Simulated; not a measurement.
Input and command of a calculation (plane waves; scalar-relativistic PAW potentials unless the input names others):

```yaml
crystal:
  lattice:
    - [9.0, 0.0, 0.0]
    - [0.0, 9.3, 0.0]
    - [0.0, 0.0, 5.121590197]
  atoms:
    - { symbol: Hg, position: [0.5, 0.5, 0.0], spin: 0.5 }
    - { symbol: Te, position: [0.5, 0.5, 0.5], spin: 0.5 }
basis:
  ecutwfc: 500
kpoints:
  mp_grid: { grid: [1, 1, 1] }
hamiltonian:
  xc: r2scan
scf:
  occupations: { method: gaussian, width: 0.05 }
  max_iter: 50
output:
  forces: true
  eigenvalues: true
  stress: true
magnetization:
  spin_polarized: true
relax:
  adjacent_minimum: "off"
  f_tol: 0.01
  max_steps: 45
  cell: { fix: [a, b, alpha, beta, gamma], stress_tol: 0.03 }
```

```bash
dft run input.yaml --threads 2 --pin off --max-ram 5120MiB --backend cpu --events-out ev --progress --plain --runs-dir out
```

Abridged log:
```
The last accepted step is kept in <dir> (removed where the run ends without a failure and the disk answers)
Pseudopotentials: kind: paw
Pseudopotential: Hg, paw, valence charge 20, recommended cutoff 500 eV (meta_gga)
Pseudopotential: Te, paw, valence charge 16, recommended cutoff 500 eV (meta_gga)
Functional definition: r2SCAN
Crystal: 2 atoms, lattice volume = 428.677 Å³
Basis set: ecut = 500 eV, 10887 PW (Γ), exchange–correlation on 288×288×160 points (64 copies of the dense FFT grid, shifted against one another)
Bands: 23, of which v1, the nominal top of the filled ones, is band 18 counted from 1 (17 counted from 0)
Symmetry: 8 space group operations
Space group: Pmmm (ITA 47), of the structure as read, at distance tolerance 7.5e-5 Å
Magnetic group: BNS 47.249 (UNI 347), of the structure as read, at distance tolerance 7.5e-5 Å
k-points: 1
Initial density: superposition of atomic densities (neutral atoms: chi_scale 0, normalization atom)
Starting moments: Σ|m| = 1 μB on 2 of 2 sites
Initial wavefunctions: pseudopotential atomic-orbital guess
Functional: x = r2scan, c = r2scan; τ floored in thin density (d = 2e-4 eV/Å³)
SCF iter   1: F=—  HF=-20819.643044 eV  |F-HF|=—  |Δ(HF+E_count)|=         —  Δρ=1.52e-2 (↑1.52e-2 ↓1.15e-2) dr2=4.02e0  dr2_τ=6.74e-2  dr2_m=3.12e-1  M=0.000 μB ∫|m|=0.067 μB  β_m=0.30  ethr=3.10e-3  ⟨swp⟩=7.0  Hψ=231  notcnv=0
spin=Collinear: Resta preconditioning applied to the charge; magnetization (m = ρ↑ − ρ↓) channel mixes plain (no charge-response kernel on spin).
SCF iter   2: F=—  HF=-20818.809777 eV  |F-HF|=—  |Δ(HF+E_count)|=   8.33e-1  Δρ=7.41e-3 (↑7.28e-3 ↓7.41e-3) dr2=4.54e-1  dr2_τ=1.47e-2  dr2_m=1.24e-1  M=0.552 μB ∫|m|=0.552 μB  β_m=0.30  ethr=3.10e-3  ⟨swp⟩=3.0  Hψ=94  notcnv=0  defer=2  κ⁻¹=1.0e0(r=1)
SCF iter   3: F=—  HF=-20818.927854 eV  |F-HF|=—  |Δ(HF+E_count)|=   1.18e-1  Δρ=8.17e-3 (↑6.73e-3 ↓8.17e-3) dr2=5.53e-1  dr2_τ=2.83e-2  dr2_m=1.66e-1  M=2.000 μB ∫|m|=2.001 μB  β_m=1.00  ethr=1.26e-3  ⟨swp⟩=3.0  Hψ=80  notcnv=0  κ⁻¹=2.0e-2(r=2)
SCF iter   4: F=—  HF=-20819.257190 eV  |F-HF|=—  |Δ(HF+E_count)|=   3.29e-1  Δρ=2.81e-3 (↑2.07e-3 ↓2.81e-3) dr2=1.41e-1  dr2_τ=9.05e-4  dr2_m=6.09e-3  M=2.000 μB ∫|m|=2.046 μB  β_m=0.30  ethr=1.26e-3  ⟨swp⟩=3.0  Hψ=78  notcnv=0  κ⁻¹=2.3e-3(r=3)
SCF iter   5: F=—  HF=-20819.233976 eV  |F-HF|=—  |Δ(HF+E_count)|=   2.32e-2  Δρ=1.31e-3 (↑1.31e-3 ↓1.12e-3) dr2=8.12e-3  dr2_τ=5.07e-4  dr2_m=3.98e-3  M=2.000 μB ∫|m|=2.049 μB  β_m=0.30  ethr=3.92e-4  ⟨swp⟩=3.0  Hψ=94  notcnv=0  defer=1  κ⁻¹=1.2e-3(r=4)
SCF iter   6: F=—  HF=-20819.244507 eV  |F-HF|=—  |Δ(HF+E_count)|=   1.05e-2  Δρ=9.49e-4 (↑9.49e-4 ↓9.21e-4) dr2=2.01e-3  dr2_τ=8.71e-5  dr2_m=3.03e-3  M=2.000 μB ∫|m|=2.052 μB  β_m=0.30  ethr=2.26e-5  ⟨swp⟩=2.0  Hψ=72  notcnv=0  defer=1  κ⁻¹=3.8e-4(r=5)
SCF iter   7: F=—  HF=-20819.254077 eV  |F-HF|=—  |Δ(HF+E_count)|=   9.57e-3  Δρ=2.23e-3 (↑6.29e-4 ↓2.23e-3) dr2=2.71e-2  dr2_τ=7.09e-5  dr2_m=6.78e-3  M=2.000 μB ∫|m|=2.055 μB  β_m=0.30  ethr=5.57e-6  ⟨swp⟩=2.0  Hψ=72  notcnv=0  defer=1  κ⁻¹=5.3e-6(r=6)
SCF iter   8: F=—  HF=-20819.287788 eV  |F-HF|=—  |Δ(HF+E_count)|=   3.37e-2  Δρ=4.63e-3 (↑4.51e-4 ↓4.63e-3) dr2=1.53e-1  dr2_τ=1.11e-4  dr2_m=2.16e-2  M=2.000 μB ∫|m|=2.065 μB  β_m=0.30  ethr=5.57e-6  ⟨swp⟩=2.0  Hψ=77  notcnv=0  defer=1  κ⁻¹=2.5e-6(r=7)
   ...
SCF iter   4: F=—  HF=-20820.873668 eV  |F-HF|=—  |Δ(HF+E_count)|=   7.13e-3  Δρ=2.67e-5 (↑2.67e-5 ↓2.65e-5) dr2=1.29e-6  dr2_τ=2.85e-6  dr2_m=2.32e-8  M=2.000 μB ∫|m|=2.044 μB  β_m=1.20  ethr=2.95e-8  ⟨swp⟩=3.0  Hψ=92  notcnv=0  κ⁻¹=3.2e-2(r=3)
SCF iter   5: F=—  HF=-20820.875007 eV  |F-HF|=—  |Δ(HF+E_count)|=   1.34e-3  Δρ=6.79e-6 (↑6.79e-6 ↓6.71e-6) dr2=1.82e-7  dr2_τ=1.24e-7  dr2_m=5.97e-9  M=2.000 μB ∫|m|=2.044 μB  β_m=1.20  ethr=3.57e-9  ⟨swp⟩=3.0  Hψ=110  notcnv=0  κ⁻¹=5.1e-3(r=4)
SCF iter   6: F=—  HF=-20820.875187 eV  |F-HF|=—  |Δ(HF+E_count)|=   1.81e-4  Δρ=2.49e-6 (↑2.46e-6 ↓2.49e-6) dr2=4.83e-8  dr2_τ=4.07e-9  dr2_m=4.30e-10  M=2.000 μB ∫|m|=2.044 μB  β_m=1.20  ethr=5.05e-10  ⟨swp⟩=3.5  Hψ=115  notcnv=0  κ⁻¹=1.5e-4(r=5)
SCF iter   7: F=—  HF=-20820.875193 eV  |F-HF|=—  |Δ(HF+E_count)|=   5.63e-6  Δρ=1.30e-6 (↑1.30e-6 ↓1.27e-6) dr2=1.39e-8  dr2_τ=7.62e-10  dr2_m=2.12e-10  M=2.000 μB ∫|m|=2.044 μB  β_m=1.20  ethr=1.34e-10  ⟨swp⟩=2.5  Hψ=75  notcnv=0  κ⁻¹=3.7e-5(r=6)
SCF iter   8: F=—  HF=-20820.875193 eV  |F-HF|=—  |Δ(HF+E_count)|=   1.19e-7  Δρ=2.94e-7 (↑2.94e-7 ↓2.47e-7) dr2=8.84e-10  dr2_τ=3.28e-11  dr2_m=5.17e-11  M=2.000 μB ∫|m|=2.044 μB  β_m=1.20  ethr=3.86e-11  ⟨swp⟩=2.0  Hψ=73  notcnv=0  κ⁻¹=6.7e-6(r=7)
SCF iter   9: F=—  HF=-20820.875193 eV  |F-HF|=—  |Δ(HF+E_count)|=   9.33e-9  Δρ=1.17e-7 (↑1.17e-7 ↓1.17e-7) dr2=3.62e-10  dr2_τ=3.79e-12  dr2_m=7.15e-13  M=2.000 μB ∫|m|=2.044 μB  β_m=1.20  ethr=2.45e-12  ⟨swp⟩=2.0  Hψ=65  notcnv=0  κ⁻¹=5.6e-7(r=8)
SCF iter  10: F=—  HF=-20820.875193 eV  |F-HF|=—  |Δ(HF+E_count)|=   1.76e-9  Δρ=6.10e-8 (↑5.52e-8 ↓6.10e-8) dr2=9.80e-11  dr2_τ=1.71e-12  dr2_m=1.08e-12  M=2.000 μB ∫|m|=2.044 μB  β_m=1.20  ethr=1.00e-12  ⟨swp⟩=2.0  Hψ=64  notcnv=0  κ⁻¹=7.3e-7(r=8)
SCF iter  11: F=-20820.875193 eV  HF=-20820.875193 eV  |F-HF|=4.65e-9  |Δ(HF+E_count)|=   1.34e-9  Δρ=1.99e-8 (↑1.99e-8 ↓1.84e-8) dr2=4.20e-12  dr2_τ=1.08e-12  dr2_m=5.58e-14  M=2.000 μB ∫|m|=2.044 μB  ethr=1.00e-12  ⟨swp⟩=5.5  Hψ=242  notcnv=0
SCF 8 converged in 11 iterations: F = -20820.875193 eV  dr2 = 4.20e-12
SCF converged after 11 iterations
Stability not checked: this state was not tested for a lower state beside it, because the mixer in use, unlike msr1, does not test its closes by its own steps (another_mixer; see scf.mixing.algorithm and scf.lower_state_search)
Magnetization: 2.0000 μB (19.0000 up, 17.0000 down)
Absolute magnetization: 2.0512 μB (∫|ρ↑−ρ↓|, with the PAW one-centre terms)
Spin contamination: 0.0062 ħ² per cell (⟨S²⟩ above its minimum at these occupations)
Per-site moments (μB) at R_I (Å): [(-0.00827343, 1.29980469), (1.17942832, 1.29980469)]
Free energy (F): -20820.875193 eV
Harris-Foulkes:  -20820.875193 eV  (|F-HF|=4.65e-9)
Internal energy: -20820.875193 eV  (E = F + TS)
E sigma→0 (E₀):  -20820.875193 eV
Fermi energy:    -3.950746 eV
--- Forces (eV/Å), atoms counted from 1 ---
  atom   1  Hg     0.00000000     0.00000000     0.00000000
  atom   2  Te     0.00000000     0.00000000     0.00000000
--- Stress (GPa, compression-positive) ---
       -0.001665       0.000000       0.000000
        0.000000      -0.001079       0.000000
        0.000000       0.000000       0.026925
  P = ⅓ Tr σ = 0.0081 GPa (0.081 kbar)
--- Relaxed structure (7 steps of the walk, 7 accepted, 1 SCFs on fresh bases) ---
  F+E_penalty+E_count = -20820.87519300 eV   max|allowed force component| = 3.155e-30 eV/Å   (the final SCF, on the basis selected at the relaxed cell)
  cell:  # Å, volume = 527.4844 Å³
    - [9.0, 0.0, 0.0]
    - [0.0, 9.3, 0.0]
    - [0.0, 0.0, 6.30208335]
  atoms:
    - { symbol: Hg, position: [0.5, 0.5, 0.0] }
    - { symbol: Te, position: [0.5, 0.5, 0.5] }
```

Task: What should be changed?

Result: The fault is one k-point for a small cell (kpoints.mp_grid.grid: [1, 1, 13] → [1, 1, 1], the first being the value of the sound run). Setting it back cures it. The run converged all the same, with an energy at zero smearing 253 meV/atom above the reference's, a relaxed volume of 263.74 Å³/atom, pressure 0.01 GPa (averaged over a cell that holds vacuum), largest force 0.000 eV/Å, gap on the mesh 1.22 eV, so convergence alone doesn't show that an input is right. A reference run from the same start on usual settings converged, and the end of its own relaxation has a relaxed volume of 223.64 Å³/atom, pressure 0.00 GPa (averaged over a cell that holds vacuum), largest force 0.000 eV/Å, no gap on the mesh.

The run took 60 s on 2 threads of Intel(R) Xeon(R) 6975P-C (Granite Rapids) (shared host), peak memory 1.7 GiB.